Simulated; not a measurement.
# MoWS4: reference runs

How does MoWS4 come out in PBE? The cell is run as given and disturbed.

Everything below comes from runs of the program. Logs are shortened: lines on timing, memory, paths and dates and some standing lists are left out, and cuts for length are marked.

### Step 1. Starting point

The cell holds a slab with vacuum, 6 atoms: a = 3.185 Å, b = 3.185 Å, c = 21.614 Å, α = 90.00°, β = 90.00°, γ = 120.00°.

### Step 2. Single point, PBE

input.yaml reads:

```yaml
crystal:
  lattice:
    - [3.184888917, 0.0, 0.0]
    - [-1.5924444585, 2.7581947103, 0.0]
    - [0.0, 0.0, 21.6140785979]
  atoms:
    - { symbol: W, position: [0.6666666667, 0.3333333333, 0.45078614] }
    - { symbol: Mo, position: [0.3333333333, 0.6666666667, 0.15108382] }
    - { symbol: S, position: [0.3333333333, 0.6666666667, 0.37864326] }
    - { symbol: S, position: [0.6666666667, 0.3333333333, 0.22283273] }
    - { symbol: S, position: [0.6666666667, 0.3333333333, 0.07936176] }
    - { symbol: S, position: [0.3333333333, 0.6666666667, 0.52289728] }
hamiltonian:
  xc: pbe
  pseudopotentials: { kind: paw }
kpoints:
  mp_grid: { grid: [10, 10, 2] }
scf:
  occupations: { method: fermi_dirac, width: 0.05 }
output:
  forces: true
  stress: true
  eigenvalues: true
```

Potentials or basis: built-in PAW.

On the command line:

```bash
> dft run input.yaml --threads 2 --pin off --max-ram 5120MiB --backend cpu --events-out ev --progress --plain --runs-dir out
```

The program printed:

```text
Warning: RAYON_NUM_THREADS=2 ignored (pool sized by the plan → 2); use --threads N
Engine: dft, x86_64-unknown-linux-gnu
Pseudopotentials: kind: paw
Pseudopotential: W, paw, valence charge 14, recommended cutoff 420 eV (normal), W.paw
Pseudopotential: Mo, paw, valence charge 14, recommended cutoff 420 eV (normal), Mo.paw
Pseudopotential: S, paw, valence charge 6, recommended cutoff 420 eV (normal), S.paw
Functional definition: PBE
  parameter kappa = 0.804
  parameter beta = 0.06672455060314922
  exchange = pbe_x(kappa = kappa, mu = beta*pi^2/3)
  correlation = pbe_c(beta = beta)
Crystal: 6 atoms, lattice volume = 189.870 Å³
Basis set: ecut = 420 eV, 3721 PW (Γ), exchange–correlation on 48×48×300 points (8 copies of the dense FFT grid, shifted against one another)
Bands: 32, of which v1, the nominal top of the filled ones, is band 26 counted from 1 (25 counted from 0)
Symmetry: 6 space group operations
Space group: P3m1 (ITA 156), of the structure as read, at distance tolerance 5.7e-5 Å
k-points: 28 of 200 (time reversal used)
Non-local potential: W, projectors of the file, l = 0: 3, l = 1: 2, l = 2: 2, l = 3: 1
Non-local potential: Mo, projectors of the file, l = 0: 3, l = 1: 2, l = 2: 2, l = 3: 1
Non-local potential: S, projectors of the file, l = 0: 2, l = 1: 2, l = 2: 2
PAW form: soft (Blöchl's): semilocal exchange-correlation on the pseudo side does not see the compensation charge
PAW one-centre angular grid: W, 590 points (default); XC on 64 Gauss nodes
PAW one-centre angular grid: Mo, 590 points (default); XC on 64 Gauss nodes
PAW one-centre angular grid: S, 110 points (default); XC on 64 Gauss nodes
Initial density: superposition of atomic densities (neutral atoms: chi_scale 0, normalization atom), corrected by the library's trained network
Initial wavefunctions: pseudopotential atomic-orbital guess
Functional: x = pbe(κ = 0.804, μ = 0.2195149727645171), c = pbe(β = 0.06672455060314922)
SCF iter   1: F=—  HF=-18954.229191 eV  |F-HF|=—  |Δ(HF+E_count)|=         —  Δρ=4.32e-3  dr2=6.60e-2  ethr=1.77e-3  ⟨swp⟩=8.7  Hψ=4737  notcnv=0
preconditioner: auto → none  [insulator: Δε(μ)=1.432 eV  Ē_g=8.019 eV  σ=0.050 eV  W_gap=1.00  n_scr=14 (ndim 8)  ℏωp=16.2 eV  f_vac=0.411  D(μ)=0.00/eV (n_scr^D=0)  ε∞_Penn≈5.1]
SCF iter   2: F=—  HF=-18954.303493 eV  |F-HF|=—  |Δ(HF+E_count)|=   7.43e-2  Δρ=6.34e-3  dr2=7.27e-1  ethr=1.27e-4  ⟨swp⟩=4.1  Hψ=2267  notcnv=0  defer=14
SCF iter   3: F=—  HF=-18954.237346 eV  |F-HF|=—  |Δ(HF+E_count)|=   6.61e-2  Δρ=2.38e-3  dr2=5.38e-2  ethr=1.27e-4  ⟨swp⟩=4.0  Hψ=2157  notcnv=0  defer=12
SCF iter   4: F=—  HF=-18954.233557 eV  |F-HF|=—  |Δ(HF+E_count)|=   3.79e-3  Δρ=1.64e-3  dr2=4.68e-3  ethr=1.03e-4  ⟨swp⟩=2.0  Hψ=1303  notcnv=0  defer=16
SCF iter   5: F=—  HF=-18954.235592 eV  |F-HF|=—  |Δ(HF+E_count)|=   2.04e-3  Δρ=5.49e-4  dr2=2.36e-4  ethr=8.99e-6  ⟨swp⟩=2.1  Hψ=1274  notcnv=0  defer=16
SCF iter   6: F=—  HF=-18954.235967 eV  |F-HF|=—  |Δ(HF+E_count)|=   3.75e-4  Δρ=2.29e-4  dr2=3.92e-4  ethr=4.54e-7  ⟨swp⟩=3.1  Hψ=1783  notcnv=0  defer=16
SCF iter   7: F=—  HF=-18954.235946 eV  |F-HF|=—  |Δ(HF+E_count)|=   2.17e-5  Δρ=6.90e-5  dr2=4.83e-6  ethr=4.54e-7  ⟨swp⟩=2.0  Hψ=1176  notcnv=0  defer=16
SCF iter   8: F=—  HF=-18954.235802 eV  |F-HF|=—  |Δ(HF+E_count)|=   1.44e-4  Δρ=2.01e-5  dr2=1.29e-6  ethr=9.29e-9  ⟨swp⟩=2.5  Hψ=1654  notcnv=0  defer=14
SCF iter   9: F=—  HF=-18954.235802 eV  |F-HF|=—  |Δ(HF+E_count)|=   2.54e-7  Δρ=1.43e-5  dr2=1.01e-6  ethr=2.48e-9  ⟨swp⟩=2.2  Hψ=1298  notcnv=0  defer=14
SCF iter  10: F=—  HF=-18954.235802 eV  |F-HF|=—  |Δ(HF+E_count)|=   7.60e-9  Δρ=6.52e-6  dr2=1.57e-7  ethr=1.95e-9  ⟨swp⟩=2.0  Hψ=1010  notcnv=0  defer=14
SCF iter  11: F=-18954.235802 eV  HF=-18954.235802 eV  |F-HF|=1.76e-8  |Δ(HF+E_count)|=   8.64e-8  Δρ=2.16e-6  dr2=1.42e-8  ethr=1.92e-10  ⟨swp⟩=8.7  Hψ=3965  notcnv=0
SCF 1 converged in 11 iterations: F = -18954.235802 eV  dr2 = 1.42e-8
SCF converged after 11 iterations
Free energy (F): -18954.235802 eV
Harris-Foulkes:  -18954.235802 eV  (|F-HF|=1.76e-8)
Internal energy: -18954.235802 eV  (E = F + TS)
E sigma→0 (E₀):  -18954.235802 eV
Entropy (-TS):   -0.000000 eV (-0.000 meV/atom)
Fermi energy:    4.412840 eV
--- Per-component energies (eV) ---
  E_band       = -717.252404
  E_kinetic    = 1321.647907
  E_local      = -24074.110754  (includes V_loc(G=0)·N_el)
  E_nonlocal   = 256.437968
  E_hartree    = 11443.369971
  E_xc         = -840.336294
  E_vxc        = -819.562148  (∫ρ·V_xc dr)
  E_paw        = -14164.644004  (= ΣΔE_a)
  E_vpaw       = -288.414324  (= ΣTr[D̂ρ^β])
  E_aug_tail   = -0.000017  (compensation charges beyond the density's cutoff)
  E_ewald      = 7103.399422
  E_smearing   = -0.000000  (= −TS)
  E_closure    = -0.000000  (closes the sum)
  Σ components = -18954.235802   (vs F -18954.235802, Δ=0.00e0)
--- Forces (eV/Å), atoms counted from 1 ---
  atom   1  W      0.00000000    -0.00000000     0.00433308
  atom   2  Mo     0.00000000    -0.00000000    -0.00707896
  atom   3  S     -0.00000000     0.00000000    -0.21288999
  atom   4  S      0.00000000    -0.00000000     0.18274690
  atom   5  S     -0.00000000    -0.00000000    -0.23237326
  atom   6  S      0.00000000     0.00000000     0.26526630
  max |Σ_I F_I| component: 4.07e-6 eV/Å
--- Stress (GPa, compression-positive) ---
        0.562477      -0.000000      -0.000000
        0.000000       0.562477       0.000000
       -0.000000       0.000000       1.482054
  P = ⅓ Tr σ = 0.8690 GPa (8.690 kbar)
--- Band table (eV; the first three rows and the last of 28) ---
  k-point 0: bands = ["-70.4013", "-57.5261", "-34.6809", "-34.5335", "-34.5335", "-31.6646", "-31.4629", "-31.4629", "-11.2467", "-10.7800", "-9.5892", "-9.4143", "-2.8612", "-2.2567", "0.6305", "0.6305", "0.6610", "0.6610", "1.1427", "1.7821", "1.7821", "1.8768", "1.8768", "1.9329", "3.2931", "3.8031", "6.0974", "6.0974", "6.3717", "6.3717", "6.4288", "6.4288"]
  k-point 1: bands = ["-70.4013", "-57.5261", "-34.6809", "-34.5335", "-34.5335", "-31.6646", "-31.4629", "-31.4629", "-11.2467", "-10.7800", "-9.5892", "-9.4143", "-2.8612", "-2.2567", "0.6305", "0.6305", "0.6610", "0.6610", "1.1427", "1.7821", "1.7821", "1.8768", "1.8768", "1.9329", "3.2932", "3.8031", "6.0974", "6.0974", "6.3717", "6.3717", "6.4287", "6.4287"]
  k-point 2: bands = ["-70.3997", "-57.5226", "-34.6751", "-34.5660", "-34.5410", "-31.6574", "-31.4993", "-31.4712", "-11.0831", "-10.6335", "-9.5293", "-9.3575", "-2.6708", "-2.0918", "0.2194", "0.3464", "0.7091", "0.7906", "0.8146", "1.0944", "1.5546", "1.6272", "2.0378", "2.3769", "3.2371", "3.6265", "5.9379", "6.0238", "6.2079", "6.2827", "6.3343", "6.3496"]
  k-point 27: bands = ["-70.3829", "-57.4849", "-34.7967", "-34.7258", "-34.6126", "-31.7584", "-31.6756", "-31.5813", "-8.8716", "-8.7148", "-8.6975", "-8.5811", "-2.1620", "-2.0159", "-1.9876", "-1.5023", "-0.7528", "-0.4972", "-0.3207", "-0.1558", "0.2231", "0.4051", "1.2700", "1.3693", "3.1825", "3.3789", "5.1064", "5.5253", "6.4126", "6.7311", "7.0262", "7.4261"]
```

It took 7.3 s on 2 threads of Intel Xeon Platinum 8223CL at 3.00GHz (Skylake/Cascade Lake), shared host; peak memory 0.52 GiB.

Results:

* Free energy: -18954.2358 eV
* Largest force: 0.265 eV/Å
* Band gap on the k mesh: 1.30 eV, indirect (least direct gap 1.73 eV)

Forces on the atoms (eV/Å):
```
W    0.000  0.000  0.004
Mo   0.000  0.000 -0.007
S    0.000  0.000 -0.213
S    0.000  0.000  0.183
S    0.000  0.000 -0.232
S    0.000  0.000  0.265
```

Stress tensor (GPa, compression positive):
```
0.56 0.00 0.00
0.00 0.56 0.00
0.00 0.00 1.48
```

Levels at points of the mesh, in eV from the valence-band top:
| k point | band 23 | band 24 | band 25 | band 26 | band 27 | band 28 | band 29 | band 30 |
| --- | --- | --- | --- | --- | --- | --- | --- | --- |
| (0.00, 0.00, 0.00) | -1.93 | -1.87 | -0.51 | 0.00 | 2.29 | 2.29 | 2.57 | 2.57 |
| (0.00, 0.00, -0.50) | -1.93 | -1.87 | -0.51 | 0.00 | 2.29 | 2.29 | 2.57 | 2.57 |
| (0.00, -0.50, 0.00) | -1.57 | -1.48 | -1.19 | -1.09 | 1.76 | 2.28 | 2.57 | 3.04 |
| (0.00, -0.50, -0.50) | -1.57 | -1.48 | -1.19 | -1.09 | 1.76 | 2.28 | 2.57 | 3.04 |

Caveat: spin-orbit coupling is left out, which moves the levels of the heavy elements. PBE gaps usually lie below the measured ones, often by a third to a half.

### Step 3. Single point, PBE (atoms moved at random, drawn with an rms of 0.05 Å)

input.yaml reads:

```yaml
crystal:
  lattice:
    - [3.184888917, 0.0, 0.0]
    - [-1.5924444585, 2.7581947103, 0.0]
    - [0.0, 0.0, 21.6140785979]
  atoms:
    - { symbol: W, position: [0.660236, 0.335484, 0.451333] }
    - { symbol: Mo, position: [0.331464, 0.663223, 0.150499] }
    - { symbol: S, position: [0.325563, 0.688505, 0.376987] }
    - { symbol: S, position: [0.663988, 0.330281, 0.222306] }
    - { symbol: S, position: [0.673893, 0.332647, 0.080366] }
    - { symbol: S, position: [0.345681, 0.672258, 0.523835] }
hamiltonian:
  xc: pbe
  pseudopotentials: { kind: paw }
kpoints:
  mp_grid: { grid: [10, 10, 2] }
scf:
  occupations: { method: fermi_dirac, width: 0.05 }
output:
  forces: true
  stress: true
  eigenvalues: true
  write_density: true
  write_potential: true
  elf: true
  volumetric_format: npy
```

Potentials or basis: built-in PAW.

On the command line:

```bash
> dft run input.yaml --threads 2 --pin off --max-ram 5120MiB --backend cpu --events-out ev --progress --plain --runs-dir out
```

The program printed:

```text
Warning: RAYON_NUM_THREADS=2 ignored (pool sized by the plan → 2); use --threads N
Engine: dft, x86_64-unknown-linux-gnu
Pseudopotentials: kind: paw
Pseudopotential: W, paw, valence charge 14, recommended cutoff 420 eV (normal), W.paw
Pseudopotential: Mo, paw, valence charge 14, recommended cutoff 420 eV (normal), Mo.paw
Pseudopotential: S, paw, valence charge 6, recommended cutoff 420 eV (normal), S.paw
Functional definition: PBE
[... 63 lines left out ...]
  max |Σ_I F_I| component: 6.94e-5 eV/Å
--- Stress (GPa, compression-positive) ---
        0.293313      -0.008353      -0.713977
       -0.008353       0.518123       0.657965
       -0.713977       0.657965       1.015407
  P = ⅓ Tr σ = 0.6089 GPa (6.089 kbar)
--- Band table (eV; the first three rows and the last of 104) ---
  k-point 0: bands = ["-70.4129", "-57.5390", "-34.6830", "-34.5301", "-34.5250", "-31.6827", "-31.4870", "-31.4829", "-11.1228", "-10.8547", "-9.5819", "-9.4215", "-2.8078", "-2.3126", "0.5252", "0.5455", "0.7473", "0.8335", "1.1097", "1.6412", "1.7455", "1.8709", "1.9758", "2.1704", "3.3146", "3.7429", "6.0195", "6.1137", "6.1823", "6.4104", "6.4289", "6.4840"]
  k-point 1: bands = ["-70.4129", "-57.5390", "-34.6830", "-34.5301", "-34.5250", "-31.6827", "-31.4870", "-31.4829", "-11.1228", "-10.8547", "-9.5819", "-9.4215", "-2.8078", "-2.3126", "0.5252", "0.5455", "0.7473", "0.8335", "1.1097", "1.6412", "1.7455", "1.8709", "1.9758", "2.1704", "3.3146", "3.7428", "6.0195", "6.1137", "6.1823", "6.4104", "6.4289", "6.4840"]
  k-point 2: bands = ["-70.4113", "-57.5354", "-34.6773", "-34.5615", "-34.5331", "-31.6754", "-31.5212", "-31.4939", "-10.9598", "-10.7074", "-9.5205", "-9.3665", "-2.6147", "-2.1478", "0.2213", "0.4114", "0.6401", "0.7009", "0.9241", "1.0993", "1.4530", "1.8904", "2.0161", "2.3965", "3.2589", "3.5631", "5.8840", "6.0602", "6.1615", "6.1989", "6.3202", "6.4076"]
  k-point 103: bands = ["-70.3964", "-57.5014", "-34.8535", "-34.6232", "-34.6040", "-31.8589", "-31.6063", "-31.5728", "-9.0362", "-9.0029", "-8.7828", "-8.7396", "-2.8459", "-2.4991", "-1.5871", "-1.4801", "-0.9032", "-0.7139", "0.0174", "0.2243", "1.4028", "1.5266", "2.2351", "2.3046", "2.6943", "2.7169", "5.5305", "6.0653", "6.4165", "6.8286", "7.1480", "7.5394"]
```

Run time: 33 s. Hardware: 2 threads of Intel Xeon Platinum 8223CL at 3.00GHz (Skylake/Cascade Lake), shared host; peak memory 0.78 GiB.

What came out:

```yaml
Free_energy: -18954.1726 eV
Largest_force: 0.895 eV/Å
Band_gap_on_the_k_mesh: 1.30 eV, indirect (least direct gap 1.61 eV)
```

Forces on the atoms (eV/Å):
```
W    0.255  0.595 -0.584
Mo   0.237  0.099  0.564
S    0.280 -0.511  0.578
S    0.020 -0.011  0.229
S   -0.259 -0.085 -0.852
S   -0.533 -0.086  0.064
```

Levels at points of the mesh, in eV from the valence-band top:
```
              k point  band 22  band 23  band 24  band 25  band 26  band 27  band 28  band 29  band 30  band 31
   (0.00, 0.00, 0.00)    -1.87    -1.77    -1.57    -0.43     0.00     2.28     2.37     2.44     2.67     2.69
  (0.00, 0.00, -0.50)    -1.87    -1.77    -1.57    -0.43     0.00     2.28     2.37     2.44     2.67     2.69
  (0.00, -0.50, 0.00)    -2.21    -1.50    -1.37    -1.15    -1.04     1.78     2.32     2.65     3.09     3.43
 (0.00, -0.50, -0.50)    -2.21    -1.50    -1.37    -1.15    -1.04     1.78     2.32     2.65     3.09     3.43
  (-0.50, 0.00, 0.00)    -2.23    -1.49    -1.42    -1.08    -1.01     1.77     2.32     2.69     3.08     3.44
 (-0.50, 0.00, -0.50)    -2.23    -1.49    -1.42    -1.08    -1.01     1.77     2.32     2.69     3.08     3.44
 (-0.50, -0.50, 0.00)    -2.22    -1.51    -1.44    -1.05    -1.03     1.79     2.32     2.67     3.09     3.41
(-0.50, -0.50, -0.50)    -2.22    -1.51    -1.44    -1.05    -1.03     1.79     2.32     2.67     3.09     3.41
```

Caveat: spin-orbit coupling is left out, which moves the levels of the heavy elements.
